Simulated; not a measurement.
# VCoNiPd (R3m): single point with PBE

Aim: the single point of VCoNiPd with PBE.

Program: an electronic-structure code. These are calculated values, not measurements. Logs are shortened: lines on timing, memory, paths and dates and some standing lists are left out, and cuts for length are marked.

## 1. The crystal as given

It takes space group R3m (No. 160, trigonal). The conventional cell has a = 2.633 Å, b = 2.633 Å, c = 25.255 Å, α = 90.00°, β = 90.00°, γ = 120.00°. Pd (site symmetry 3m) has 6 Pd at 2.63 Å and 3 V at 2.69 Å and 3 Ni at 2.69 Å as nearest neighbours. Ni (site symmetry 3m) is surrounded by 3 Co at 2.49 Å and 6 Ni at 2.63 Å and 3 Pd at 2.69 Å. Co (site symmetry 3m) is surrounded by 3 Ni at 2.49 Å and 3 V at 2.52 Å and 6 Co at 2.63 Å. V (site symmetry 3m) has 3 Co at 2.52 Å and 6 V at 2.63 Å and 3 Pd at 2.69 Å as nearest neighbours.

The cell comes from a database or a generator and needn't be the stable form of this composition.

## 2. Single point, PBE, collinear spin, ferromagnetic start

Input file input.yaml:

```yaml
crystal:
  lattice:
    - [1.316665781, 0.7601773431, 8.4183425499]
    - [-1.316665781, 0.7601773431, 8.4183425499]
    - [0.0, -1.5203546862, 8.4183425499]
  atoms:
    - { symbol: Pd, position: [0.500192, 0.500192, 0.500192] }
    - { symbol: Ni, position: [0.254554, 0.254554, 0.254554], spin: 2.5 }
    - { symbol: Co, position: [0.999386, 0.999386, 0.999386], spin: 3.5 }
    - { symbol: V, position: [0.745868, 0.745868, 0.745868], spin: 3.5 }
hamiltonian:
  xc: pbe
  pseudopotentials: { kind: paw }
magnetization:
  spin_polarized: true
kpoints:
  mp_grid: { grid: [12, 12, 12] }
scf:
  occupations: { method: fermi_dirac, width: 0.05 }
output:
  forces: true
  stress: true
  eigenvalues: true
```

Potentials or basis: built-in PAW.

Run with:

```sh
$ dft run input.yaml --threads 2 --pin off --max-ram 5120MiB --backend cpu --events-out ev --progress --plain --runs-dir out
```

Log:

```text
Warning: where an SCF of this run starts from atoms to list the orders of its open shells, Ni (site 1, from 0) starts with 2.00 μB on its 3d shell, in the place of the 2.50 μB that the deck gives it: its open shells can hold no more by Hund's first rule. To start from spheres of the given moment, type scf.initial_density.shell_occupations: []
Warning: where an SCF of this run starts from atoms to list the orders of its open shells, Co (site 2, from 0) starts with 3.00 μB on its 3d shell, in the place of the 3.50 μB that the deck gives it: its open shells can hold no more by Hund's first rule. To start from spheres of the given moment, type scf.initial_density.shell_occupations: []
Warning: where an SCF of this run starts from atoms to list the orders of its open shells, V (site 3, from 0) starts with 3.00 μB on its 3d shell, in the place of the 3.50 μB that the deck gives it: its open shells can hold no more by Hund's first rule. To start from spheres of the given moment, type scf.initial_density.shell_occupations: []
Warning: RAYON_NUM_THREADS=2 ignored (pool sized by the plan → 2); use --threads N
basis.fft_grid_basis auto: the FFT boxes are laid along the combinations [[1, 0, -1], [0, 1, -1], [0, 0, 1]] of the cell's own vectors, 2.633, 2.633 and 8.555 Å long. The dense box has 18×18×60 points. Along the cell's own vectors, as sized, it would have 60×60×60, 11.11 times as many. Of the 6 symmetry operations that the crystal satisfies within crystal.symmetry.tolerance (time reversal apart; of a slab, those that keep its plane) the dense box along the cell's own vectors carries 6, and the one as laid loses 4 of those. basis.fft_grid_basis: typed keeps the cell's own vectors: state it where this run's energies or levels are differenced outside the engine with another run's, or held beside a run that keeps those vectors.
Engine: dft, x86_64-unknown-linux-gnu
Pseudopotentials: kind: paw
Pseudopotential: Pd, paw, valence charge 18, recommended cutoff 420 eV (normal), Pd.paw
Pseudopotential: Ni, paw, valence charge 18, recommended cutoff 420 eV (normal), Ni.paw
Pseudopotential: Co, paw, valence charge 17, recommended cutoff 420 eV (normal), Co.paw
Pseudopotential: V, paw, valence charge 13, recommended cutoff 420 eV (normal), V.paw
Functional definition: PBE
  parameter kappa = 0.804
  parameter beta = 0.06672455060314922
  exchange = pbe_x(kappa = kappa, mu = beta*pi^2/3)
  correlation = pbe_c(beta = beta)
Crystal: 4 atoms, lattice volume = 50.555 Å³
Basis set: ecut = 420 eV, 1001 PW (Γ), FFT grids on a1−a3, a2−a3, a3, exchange–correlation on 36×36×120 points (8 copies of the dense FFT grid, shifted against one another)
Bands: 46, of which v1, the nominal top of the filled ones, is band 33 counted from 1 (32 counted from 0)
Symmetry: 6 space group operations
Space group: R3m (ITA 160), of the structure as read, at distance tolerance 3.7e-5 Å
Magnetic group: BNS 160.65 (UNI 1295), of the structure as read, at distance tolerance 3.7e-5 Å
k-points: 189 of 1728 (time reversal used)
Non-local potential: Pd, projectors of the file, l = 0: 2, l = 1: 2, l = 2: 2, l = 3: 1
Non-local potential: Ni, projectors of the file, l = 0: 3, l = 1: 2, l = 2: 3, l = 3: 1
Non-local potential: Co, projectors of the file, l = 0: 3, l = 1: 2, l = 2: 3, l = 3: 1
Non-local potential: V, projectors of the file, l = 0: 3, l = 1: 2, l = 2: 3, l = 3: 1
PAW form: soft (Blöchl's): semilocal exchange-correlation on the pseudo side does not see the compensation charge
PAW one-centre angular grid: Pd, 590 points (default); XC on 64 Gauss nodes
PAW one-centre angular grid: Ni, 590 points (default); XC on 64 Gauss nodes
PAW one-centre angular grid: Co, 590 points (default); XC on 64 Gauss nodes
PAW one-centre angular grid: V, 590 points (default); XC on 64 Gauss nodes
Initial density: superposition of atomic densities (chi_scale 0.1, normalization cell)
Starting moments: Σ|m| = 9.5 μB on 3 of 4 sites
Initial wavefunctions: pseudopotential atomic-orbital guess
Functional: x = pbe(κ = 0.804, μ = 0.2195149727645171), c = pbe(β = 0.06672455060314922)
SCF iter   1: F=—  HF=-20856.660061 eV  |F-HF|=—  |Δ(HF+E_count)|=         —  Δρ=2.56e-1 (↑2.07e-1 ↓2.56e-1)  dr2=1.70e2  dr2_m=1.48e1  M=1.985 μB ∫|m|=2.108 μB  β_m=0.30  ethr=3.10e-3  ⟨swp⟩=6.0  Hψ=60093  notcnv=0  defer=24
Mixer restart at iter 1: flushing history
preconditioner: auto → Kerker (q_TF=auto, 2.852 Å⁻¹)  [metal: Δε(μ)=0.000 eV  Ē_g=8.612 eV  σ=0.050 eV  W_gap=0.00  n_scr=18 (ndim 8)  ℏωp=30.5 eV  f_vac=0.000  D(μ)=5.48/eV (n_scr^D=64)]
spin=Collinear: Kerker preconditioning applied to the charge; magnetization (m = ρ↑ − ρ↓) channel mixes plain (no charge-response kernel on spin).
SCF iter   2: F=—  HF=-20852.325827 eV  |F-HF|=—  |Δ(HF+E_count)|=    4.33e0  Δρ=1.24e-1 (↑1.24e-1 ↓9.67e-2)  dr2=1.50e1  dr2_m=5.00e0  M=2.497 μB ∫|m|=2.645 μB  β_m=0.38  ethr=3.10e-3  ⟨swp⟩=2.8  Hψ=36384  notcnv=0  defer=1803
SCF iter   3: F=—  HF=-20851.233842 eV  |F-HF|=—  |Δ(HF+E_count)|=    1.09e0  Δρ=8.98e-2 (↑5.72e-2 ↓8.98e-2)  dr2=8.18e0  dr2_m=2.14e0  M=2.032 μB ∫|m|=2.217 μB  β_m=0.47  ethr=3.10e-3  ⟨swp⟩=2.1  Hψ=27694  notcnv=0  defer=1784
SCF iter   4: F=—  HF=-20851.322287 eV  |F-HF|=—  |Δ(HF+E_count)|=   8.84e-2  Δρ=3.32e-2 (↑3.32e-2 ↓3.31e-2)  dr2=2.13e0  dr2_m=3.21e-1  M=1.626 μB ∫|m|=2.022 μB  β_m=0.46  ethr=3.10e-3  ⟨swp⟩=2.6  Hψ=32044  notcnv=0  defer=1788
SCF iter   5: F=—  HF=-20851.047653 eV  |F-HF|=—  |Δ(HF+E_count)|=   2.75e-1  Δρ=1.81e-2 (↑9.82e-3 ↓1.81e-2)  dr2=5.03e-1  dr2_m=3.41e-2  M=1.202 μB ∫|m|=1.908 μB  β_m=0.48  ethr=3.10e-3  ⟨swp⟩=2.1  Hψ=23078  notcnv=0  defer=1770
SCF iter   6: F=—  HF=-20851.019437 eV  |F-HF|=—  |Δ(HF+E_count)|=   2.82e-2  Δρ=5.70e-3 (↑5.70e-3 ↓5.14e-3)  dr2=1.36e-1  dr2_m=4.92e-3  M=1.196 μB ∫|m|=1.970 μB  β_m=0.51  ethr=7.62e-4  ⟨swp⟩=2.0  Hψ=20910  notcnv=0  defer=1790
SCF iter   7: F=—  HF=-20851.024833 eV  |F-HF|=—  |Δ(HF+E_count)|=   5.40e-3  Δρ=6.77e-3 (↑2.23e-3 ↓6.77e-3)  dr2=5.30e-2  dr2_m=4.37e-3  M=1.228 μB ∫|m|=1.998 μB  β_m=0.64  ethr=2.07e-4  ⟨swp⟩=2.0  Hψ=21863  notcnv=0  defer=1793
SCF iter   8: F=—  HF=-20851.033061 eV  |F-HF|=—  |Δ(HF+E_count)|=   8.23e-3  Δρ=3.54e-3 (↑1.78e-3 ↓3.54e-3)  dr2=6.44e-3  dr2_m=2.64e-3  M=1.295 μB ∫|m|=2.081 μB  β_m=0.82  ethr=8.03e-5  ⟨swp⟩=2.1  Hψ=24544  notcnv=0  defer=1795
SCF iter   9: F=—  HF=-20851.032362 eV  |F-HF|=—  |Δ(HF+E_count)|=   6.99e-4  Δρ=2.31e-3 (↑1.56e-3 ↓2.31e-3)  dr2=6.33e-3  dr2_m=3.51e-4  M=1.302 μB ∫|m|=2.124 μB  β_m=0.91  ethr=9.75e-6  ⟨swp⟩=1.9  Hψ=27179  notcnv=0  defer=1795
SCF iter  10: F=—  HF=-20851.032533 eV  |F-HF|=—  |Δ(HF+E_count)|=   1.71e-4  Δρ=1.57e-3 (↑9.76e-4 ↓1.57e-3)  dr2=3.16e-3  dr2_m=1.23e-4  M=1.300 μB ∫|m|=2.126 μB  β_m=0.84  ethr=9.60e-6  ⟨swp⟩=1.0  Hψ=17811  notcnv=0  defer=1793
SCF iter  11: F=—  HF=-20851.032360 eV  |F-HF|=—  |Δ(HF+E_count)|=   1.73e-4  Δρ=5.50e-4 (↑5.50e-4 ↓5.43e-4)  dr2=2.91e-4  dr2_m=8.74e-5  M=1.302 μB ∫|m|=2.133 μB  β_m=0.73  ethr=4.79e-6  ⟨swp⟩=1.0  Hψ=17396  notcnv=0  defer=1793
SCF iter  12: F=—  HF=-20851.032309 eV  |F-HF|=—  |Δ(HF+E_count)|=   5.10e-5  Δρ=2.78e-4 (↑7.86e-5 ↓2.78e-4)  dr2=2.74e-5  dr2_m=6.93e-6  M=1.301 μB ∫|m|=2.133 μB  β_m=0.87  ethr=4.41e-7  ⟨swp⟩=2.3  Hψ=24136  notcnv=0  defer=1793
SCF iter  13: F=—  HF=-20851.032320 eV  |F-HF|=—  |Δ(HF+E_count)|=   1.13e-5  Δρ=9.43e-5 (↑6.10e-5 ↓9.43e-5)  dr2=5.38e-6  dr2_m=1.62e-6  M=1.301 μB ∫|m|=2.134 μB  β_m=0.93  ethr=4.15e-8  ⟨swp⟩=2.0  Hψ=24139  notcnv=0  defer=1793
SCF iter  14: F=—  HF=-20851.032322 eV  |F-HF|=—  |Δ(HF+E_count)|=   1.90e-6  Δρ=8.69e-5 (↑3.85e-5 ↓8.69e-5)  dr2=6.86e-6  dr2_m=3.70e-7  M=1.302 μB ∫|m|=2.135 μB  β_m=0.93  ethr=8.15e-9  ⟨swp⟩=2.0  Hψ=26922  notcnv=0  defer=1793
SCF iter  15: F=—  HF=-20851.032321 eV  |F-HF|=—  |Δ(HF+E_count)|=   7.57e-7  Δρ=4.37e-5 (↑2.32e-5 ↓4.37e-5)  dr2=2.60e-6  dr2_m=5.23e-8  M=1.301 μB ∫|m|=2.135 μB  β_m=0.73  ethr=8.15e-9  ⟨swp⟩=2.0  Hψ=25601  notcnv=0  defer=1793
SCF iter  16: F=—  HF=-20851.032321 eV  |F-HF|=—  |Δ(HF+E_count)|=   1.89e-7  Δρ=1.38e-5 (↑1.26e-5 ↓1.38e-5)  dr2=4.74e-7  dr2_m=2.11e-9  M=1.301 μB ∫|m|=2.135 μB  β_m=0.62  ethr=3.94e-9  ⟨swp⟩=1.0  Hψ=17412  notcnv=0  defer=1793
SCF iter  17: F=—  HF=-20851.032321 eV  |F-HF|=—  |Δ(HF+E_count)|=   4.24e-8  Δρ=3.09e-6 (↑2.36e-6 ↓3.09e-6)  dr2=9.14e-9  dr2_m=1.29e-9  M=1.302 μB ∫|m|=2.135 μB  β_m=0.76  ethr=7.18e-10  ⟨swp⟩=1.0  Hψ=17388  notcnv=0  defer=1793
SCF iter  18: F=—  HF=-20851.032321 eV  |F-HF|=—  |Δ(HF+E_count)|=   4.38e-9  Δρ=9.88e-6 (↑3.19e-6 ↓9.88e-6)  dr2=1.45e-7  dr2_m=6.17e-9  M=1.302 μB ∫|m|=2.135 μB  β_m=0.76  ethr=1.38e-11  ⟨swp⟩=2.0  Hψ=22324  notcnv=0  defer=1793
SCF iter  19: F=-20851.032321 eV  HF=-20851.032321 eV  |F-HF|=1.17e-8  |Δ(HF+E_count)|=   2.70e-9  Δρ=2.50e-6 (↑1.08e-6 ↓2.50e-6)  dr2=1.21e-8  dr2_m=3.42e-10  M=1.302 μB ∫|m|=2.135 μB  ethr=1.38e-11  ⟨swp⟩=8.8  Hψ=70362  notcnv=0
SCF 1 converged in 19 iterations: F = -20851.032321 eV  dr2 = 1.21e-8
SCF converged after 19 iterations
Magnetization: 1.3016 μB (33.6508 up, 32.3492 down)
Absolute magnetization: 2.1362 μB (∫|ρ↑−ρ↓|, with the PAW one-centre terms)
Spin contamination: 0.1973 ħ² per cell (⟨S²⟩ above its minimum at these occupations)
Per-site moments (μB) at R_I (Å): [(0.00681085147510269, 1.0862492693299162), (0.5906708206563688, 1.0278140478187971), (1.1033517312862082, 1.0278140478187971), (-0.2532663272738401, 1.0414852960448875)]
Free energy (F): -20851.032321 eV
Harris-Foulkes:  -20851.032321 eV  (|F-HF|=1.17e-8)
Internal energy: -20850.987576 eV  (E = F + TS)
E sigma→0 (E₀):  -20851.009948 eV
Entropy (-TS):   -0.044745 eV (-11.186 meV/atom)
Fermi energy:    18.335550 eV
--- Per-component energies (eV) ---
  E_band       = -828.926519
  E_kinetic    = 1586.386644
  E_local      = -9554.336003  (includes V_loc(G=0)·N_el)
  E_nonlocal   = 1262.027437
  E_hartree    = 4056.209758
  E_xc         = -543.007068
  E_vxc        = -691.648739  (∫ρ·V_xc dr)
  E_paw        = -8009.049044  (= ΣΔE_a)
  E_vpaw       = -1543.782236  (= ΣTr[D̂ρ^β])
  E_aug_tail   = 0.001109  (compensation charges beyond the density's cutoff)
  E_ewald      = -9649.220409
  E_smearing   = -0.044745  (= −TS)
  E_closure    = -0.000000  (closes the sum)
  Σ components = -20851.032321   (vs F -20851.032321, Δ=0.00e0)
--- Forces (eV/Å), atoms counted from 1 ---
  atom   1  Pd     0.00000000     0.00000000    -0.02938394
  atom   2  Ni     0.00000000    -0.00000000     0.05880599
  atom   3  Co     0.00000000    -0.00000000     0.02142009
  atom   4  V      0.00000000     0.00000000    -0.05080093
  max |Σ_I F_I| component: 4.12e-5 eV/Å
--- Stress (GPa, compression-positive) ---
        0.246592       0.000000       0.000000
        0.000000       0.246592      -0.000000
        0.000000      -0.000000      -0.201412
  P = ⅓ Tr σ = 0.0973 GPa (0.973 kbar)
--- Band table (eV; the first three rows and the last of 378) ---
  k-point 0 ↑: bands = ["-85.0097", "-77.1938", "-66.5598", "-45.7129", "-45.4342", "-45.3309", "-45.3309", "-40.4356", "-40.4356", "-40.3560", "-32.3529", "-31.9819", "-31.9819", "-19.6063", "-19.0886", "-19.0886", "10.2264", "11.8820", "12.7446", "13.3371", "14.9244", "14.9244", "15.2351", "16.1423", "16.1423", "16.1801", "16.1801", "16.2345", "16.8166", "16.8166", "17.1044", "17.1044", "17.3781", "17.5412", "17.5412", "18.8611", "18.9323", "18.9323", "20.6337", "20.6337", "25.5671", "32.8467", "33.3867", "35.6756", "36.8904", "39.1547"]
  k-point 1 ↑: bands = ["-85.0090", "-77.1927", "-66.5554", "-45.7033", "-45.4335", "-45.3368", "-45.3324", "-40.4445", "-40.4378", "-40.3549", "-32.3483", "-32.0160", "-31.9900", "-19.5981", "-19.1423", "-19.1007", "10.4553", "12.1044", "12.9061", "13.4729", "14.7878", "15.0962", "15.2288", "15.8633", "16.0854", "16.1715", "16.2506", "16.2660", "16.6425", "16.7791", "17.0018", "17.0940", "17.3607", "17.5711", "17.7556", "18.6607", "19.0724", "19.1704", "20.6080", "21.0687", "25.6095", "32.9132", "33.6298", "35.7629", "36.5525", "37.2674"]
  k-point 2 ↑: bands = ["-85.0072", "-77.1896", "-66.5435", "-45.6771", "-45.4315", "-45.3529", "-45.3364", "-40.4688", "-40.4439", "-40.3520", "-32.3358", "-32.1086", "-32.0124", "-19.5757", "-19.2876", "-19.1336", "11.1053", "12.6661", "13.2952", "13.8078", "14.5349", "15.1531", "15.4072", "15.5813", "15.9043", "16.1388", "16.2054", "16.4648", "16.5005", "16.7046", "16.8707", "17.1185", "17.2245", "17.6264", "18.1748", "18.4467", "19.4867", "19.4882", "20.5366", "22.1561", "25.7535", "33.0722", "33.3675", "34.1545", "34.7928", "36.3979"]
  k-point 188 ↓: bands = ["-84.2766", "-75.8724", "-66.5510", "-45.9651", "-44.7182", "-44.6164", "-44.6164", "-39.2692", "-39.0398", "-39.0398", "-32.3337", "-31.9778", "-31.9778", "-19.8896", "-19.3249", "-19.3249", "10.5986", "11.0074", "12.6370", "14.1544", "14.9291", "14.9291", "15.7841", "16.5112", "16.5112", "17.0771", "17.0771", "17.1215", "17.1984", "17.1984", "17.3689", "17.8704", "17.8704", "17.9088", "18.3021", "18.3021", "18.9354", "18.9354", "20.4162", "20.4162", "27.6387", "29.1673", "35.5364", "36.0361", "37.2466", "39.3081"]
```

It took 2.4 min on 2 threads of Intel Xeon at 2.70GHz, shared host; peak memory 0.94 GiB.

What came out:

* Free energy: -20851.0323 eV
* Pressure: 0.1 GPa
* Largest force: 0.059 eV/Å
* Band gap on the k mesh: none (metal or under the smearing width)
* Net moment: 1.30 μB per cell
* Absolute moment: 2.14 μB per cell
* Site moments: Pd +0.01; Ni +0.59; Co +1.10; V -0.25 μB

Forces on the atoms (eV/Å):
```
Pd   0.000  0.000 -0.029
Ni   0.000  0.000  0.059
Co   0.000  0.000  0.021
V    0.000  0.000 -0.051
```

Stress tensor (GPa, compression positive):
```
 0.25  0.00  0.00
 0.00  0.25  0.00
 0.00  0.00 -0.20
```

Caveat: the starting moments weren't kept.
